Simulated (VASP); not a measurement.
# WO3 (P-42_1m) in VASP: notebook, part 2 of 2

VASP 6.6.1. Earlier steps stand in the parts before.

### Step 3. Electric field gradients, r2SCAN

POSCAR

```
WO3
1.0
    7.7185530000      0.0000000000      0.0000000000
    0.0000000000      7.7185530000      0.0000000000
    0.0000000000      0.0000000000      3.8825600000
W O
4 12
Direct
    0.7396680000      0.2396680000      0.0305140000
    0.2603320000      0.7603320000      0.0305140000
    0.2396680000      0.2603320000      0.9694860000
    0.7603320000      0.7396680000      0.9694860000
    0.7475320000      0.2475320000      0.5069310000
    0.7524680000      0.7475320000      0.4930690000
    0.2524680000      0.7524680000      0.5069310000
    0.2475320000      0.2524680000      0.4930690000
    0.5030410000      0.7504170000      0.0007730000
    0.0030410000      0.7495830000      0.9992270000
    0.7504170000      0.4969590000      0.9992270000
    0.4969590000      0.2495830000      0.0007730000
    0.2495830000      0.5030410000      0.9992270000
    0.7495830000      0.9969590000      0.0007730000
    0.2504170000      0.0030410000      0.0007730000
    0.9969590000      0.2504170000      0.9992270000
```

INCAR.step1

```
PREC     = Accurate       # precision mode
ENCUT    = 520            # plane-wave cutoff, eV
ISMEAR   = -1             # smearing method
SIGMA    = 0.02           # smearing width, eV
LREAL    = Auto         
LASPH    = T              # aspherical terms in the spheres
NELM     = 100            # most SCF steps
NBANDS   = 78             # bands
GGA      = PE             # functional
ALGO     = Normal         # electronic algorithm
EDIFF    = 1E-4           # SCF threshold, eV
LWAVE    = T              # write WAVECAR
LCHARG   = F              # write CHGCAR
```

INCAR.step2

```
PREC     = Accurate       # precision mode
ENCUT    = 520            # plane-wave cutoff, eV
EDIFF    = 1E-8           # SCF threshold, eV
ISMEAR   = -1             # smearing method
SIGMA    = 0.02           # smearing width, eV
LREAL    = Auto         
LASPH    = T              # aspherical terms in the spheres
NELM     = 100            # most SCF steps
ALGO     = Normal         # electronic algorithm
ISIF     = 2              # what is computed and relaxed
LWAVE    = F              # write WAVECAR
LCHARG   = F              # write CHGCAR
METAGGA  = R2SCAN         # meta-GGA
LMIXTAU  = T            
LEFG     = T            
NBANDS   = 78             # bands
ISTART   = 1
```

KPOINTS

```
regular mesh
0
Gamma
  3 3 6
```

Potentials or basis: VASP PAW PBE potentials, release 64 (W_sv, O).

On the command line:

```bash
cat potpaw_PBE.64/W_sv/POTCAR potpaw_PBE.64/O/POTCAR > POTCAR
cp INCAR.step1 INCAR
mpirun -np 1 vasp_std > vasp.out
cp INCAR.step2 INCAR
mpirun -np 1 vasp_std > vasp.out
```

OUTCAR:

```text
PREC = Accurate
   ENCUT = 520
   EDIFF = 1E-8
   ISMEAR = -1
   LREAL = Auto
   LASPH = T
   NELM = 100
   ISIF = 2
   METAGGA = R2SCAN
   ISTART = 1

 ion  position               nearest neighbor table
   1  0.740  0.240  0.031-   5 1.85  12 1.88  14 1.88  11 1.99  16 1.99   5 2.03
   2  0.260  0.760  0.031-   7 1.85   9 1.88  15 1.88  13 1.99  10 1.99   7 2.03
   3  0.240  0.260  0.969-   8 1.85  13 1.88  16 1.88  15 1.99  12 1.99   8 2.03
   4  0.760  0.740  0.969-   6 1.85  10 1.88  11 1.88   9 1.99  14 1.99   6 2.03
   5  0.748  0.248  0.507-   1 1.85   1 2.03
   6  0.752  0.748  0.493-   4 1.85   4 2.03
   7  0.252  0.752  0.507-   2 1.85   2 2.03
   8  0.248  0.252  0.493-   3 1.85   3 2.03
   9  0.503  0.750  0.001-   2 1.88   4 1.99
  10  0.003  0.750  0.999-   4 1.88   2 1.99
  11  0.750  0.497  0.999-   4 1.88   1 1.99
  12  0.497  0.250  0.001-   1 1.88   3 1.99
  13  0.250  0.503  0.999-   3 1.88   2 1.99
  14  0.750  0.997  0.001-   1 1.88   4 1.99
  15  0.250  0.003  0.001-   2 1.88   3 1.99
  16  0.997  0.250  0.999-   3 1.88   1 1.99

  LATTYP: Found a simple tetragonal cell.
 ALAT       =     7.7185530000
 C/A-ratio  =     0.5030165628

  Lattice vectors:

 A1 = (   7.7185530000,   0.0000000000,   0.0000000000)
[... 1193 lines left out ...]
  free  energy   TOTEN  =      -313.0062116983 eV

  energy  without entropy=     -313.0062116983  energy(sigma->0) =     -313.00621170

 Electric field gradients (V/A^2)
---------------------------------------------------------------------
 ion       V_xx      V_yy      V_zz      V_xy      V_xz      V_yz
---------------------------------------------------------------------
   1     -12.592   -12.592    25.184     9.566   -13.568   -13.568
   2     -12.592   -12.592    25.184     9.566    13.568    13.568
   3     -12.592   -12.592    25.184    -9.566    13.568   -13.568
   4     -12.592   -12.592    25.184    -9.566   -13.568    13.568
   5     -18.582   -18.582    37.164     0.834    -2.061    -2.061
   6     -18.582   -18.582    37.164    -0.834    -2.061     2.061
[... 8 lines left out ...]
  15     -20.066    42.570   -22.504     4.196     0.481     5.890
  16      42.570   -20.066   -22.504    -4.196     5.890    -0.481
---------------------------------------------------------------------

 Electric field gradients after diagonalization (V/A^2)
 (convention: |V_zz| > |V_xx| > |V_yy|)
----------------------------------------------------------------------
 ion       V_xx      V_yy      V_zz     asymmetry (V_yy - V_xx)/ V_zz
----------------------------------------------------------------------
   1     -22.158   -12.736    34.894       0.270
   2     -22.158   -12.736    34.894       0.270
   3     -22.158   -12.736    34.894       0.270
   4     -22.158   -12.736    34.894       0.270
   5     -19.416   -17.902    37.318       0.041
   6     -19.416   -17.902    37.318       0.041
[... 8 lines left out ...]
  15     -23.037   -20.343    43.380       0.062
  16     -23.037   -20.343    43.380       0.062
----------------------------------------------------------------------

           NMR quadrupolar parameters

 Cq : quadrupolar parameter    Cq=e*Q*V_zz/h
 eta: asymmetry parameters     (V_yy - V_xx)/ V_zz
 Q  : nuclear electric quadrupole moment in mb (millibarn)
----------------------------------------------------------------------
 ion       Cq(MHz)       eta       Q (mb)
----------------------------------------------------------------------
   1       0.084       0.270       1.000
   2       0.084       0.270       1.000
   3       0.084       0.270       1.000
   4       0.084       0.270       1.000
   5       0.090       0.041       1.000
   6       0.090       0.041       1.000
[... 8 lines left out ...]
  15       0.105       0.062       1.000
  16       0.105       0.062       1.000
----------------------------------------------------------------------
```

OUTCAR.step1:

```text
PREC = Accurate
   ENCUT = 520
   ISMEAR = -1
   LREAL = Auto
   LASPH = T
   NELM = 100
[... 1204 lines left out ...]
      5.76987      1.91059      1.96819         0.009866      0.009866     -0.641633
      5.80796      5.76987      1.91437        -0.009866      0.009866      0.641633
[... 8 lines left out ...]
      1.93286      0.02347      0.00300         0.004160     -0.440964      0.031294
      7.69508      1.93286      3.87956         0.440964      0.004160     -0.031294
 -----------------------------------------------------------------------------------
    total drift:                                0.000001      0.000001      0.000000

  FREE ENERGIE OF THE ION-ELECTRON SYSTEM (eV)
  ---------------------------------------------------
  free  energy   TOTEN  =      -145.5491594389 eV

  energy  without entropy=     -145.5491594385  energy(sigma->0) =     -145.54915944
```

OSZICAR.step1:

```text
N       E                     dE             d eps       ncg     rms          rms(c)
DAV:   1     0.148097535163E+04    0.14810E+04   -0.73815E+04  1968   0.169E+03
DAV:   2    -0.488577951433E+02   -0.15298E+04   -0.14726E+04  2154   0.493E+02
DAV:   3    -0.180545249877E+03   -0.13169E+03   -0.13008E+03  2118   0.150E+02
DAV:   4    -0.183681881616E+03   -0.31366E+01   -0.31219E+01  2176   0.246E+01
DAV:   5    -0.183742580166E+03   -0.60699E-01   -0.60655E-01  2096   0.350E+00    0.881E+01
DAV:   6    -0.147772027296E+03    0.35971E+02   -0.18844E+02  2162   0.619E+01    0.216E+01
DAV:   7    -0.146476592971E+03    0.12954E+01   -0.23340E+01  2038   0.208E+01    0.213E+01
DAV:   8    -0.145769874006E+03    0.70672E+00   -0.46523E+00  2200   0.119E+01    0.636E+00
DAV:   9    -0.145548758891E+03    0.22112E+00   -0.62693E-01  2126   0.416E+00    0.629E-01
DAV:  10    -0.145549484444E+03   -0.72555E-03   -0.36031E-02  2230   0.943E-01    0.752E-01
DAV:  11    -0.145549109474E+03    0.37497E-03   -0.43413E-03  2076   0.372E-01    0.576E-02
DAV:  12    -0.145549159439E+03   -0.49965E-04   -0.20934E-04  1428   0.744E-02
   1 F= -.14554916E+03 E0= -.14554916E+03  d E =-.369619E-09
```

Run time: 13 min. Hardware: 1 thread of Intel Xeon Platinum 8375C at 2.90GHz (Ice Lake), shared host; peak memory 0.42 GiB.

Results:

| Quantity | Value |
| --- | --- |
| Free energy | -313.0062 eV |
| Pressure | -9.7 GPa |
| Largest force | 1.113 eV/Å |
| Band gap on the k mesh | 1.07 eV, indirect (least direct gap 1.08 eV) |

Forces in eV/Å, atoms in the order of the input:
```
W   -0.539 -0.539  0.810
W    0.539  0.539  0.810
W   -0.539  0.539 -0.810
W    0.539 -0.539 -0.810
O   -0.001 -0.001 -0.858
O    0.001 -0.001  0.858
O    0.001  0.001 -0.858
O   -0.001  0.001  0.858
O   -0.569  0.009  0.039
O   -0.569 -0.009 -0.039
O    0.009  0.569 -0.039
O    0.569 -0.009  0.039
O   -0.009 -0.569 -0.039
O   -0.009  0.569  0.039
O    0.009 -0.569  0.039
O    0.569  0.009 -0.039
```

Levels at points of the mesh, in eV from the valence-band top:
```csv
k point,band 62,band 63,band 64,band 65,band 66,band 67
"(0.00, 0.00, 0.00)",-1.15,-1.15,-0.01,1.07,1.25,1.25
"(0.00, 0.00, 0.50)",-0.05,-0.05,0.00,1.11,4.10,4.12
```

Electric field gradients, principal values (V/Å²):
| atom | Vxx | Vyy | Vzz |
| --- | --- | --- | --- |
| 1 W | -12.736 | -22.158 | 34.894 |
| 2 W | -12.736 | -22.158 | 34.894 |
| 3 W | -12.736 | -22.158 | 34.894 |
| 4 W | -12.736 | -22.158 | 34.894 |
| 5 O | -17.902 | -19.416 | 37.318 |
| 6 O | -17.902 | -19.416 | 37.318 |
| 7 O | -17.902 | -19.416 | 37.318 |
| 8 O | -17.902 | -19.416 | 37.318 |
| 9 O | -20.343 | -23.037 | 43.380 |
| 10 O | -20.343 | -23.037 | 43.380 |
| 11 O | -20.343 | -23.037 | 43.380 |
| 12 O | -20.343 | -23.037 | 43.380 |
| 13 O | -20.343 | -23.037 | 43.380 |
| 14 O | -20.343 | -23.037 | 43.380 |
| 15 O | -20.343 | -23.037 | 43.380 |
| 16 O | -20.343 | -23.037 | 43.380 |

Caveat: the PAW data sets were made with another functional, which shifts forces and pressure a little; spin-orbit coupling is left out, which moves the levels of the heavy elements; an odd mesh through Γ misses points on the zone boundary, where band edges often lie.
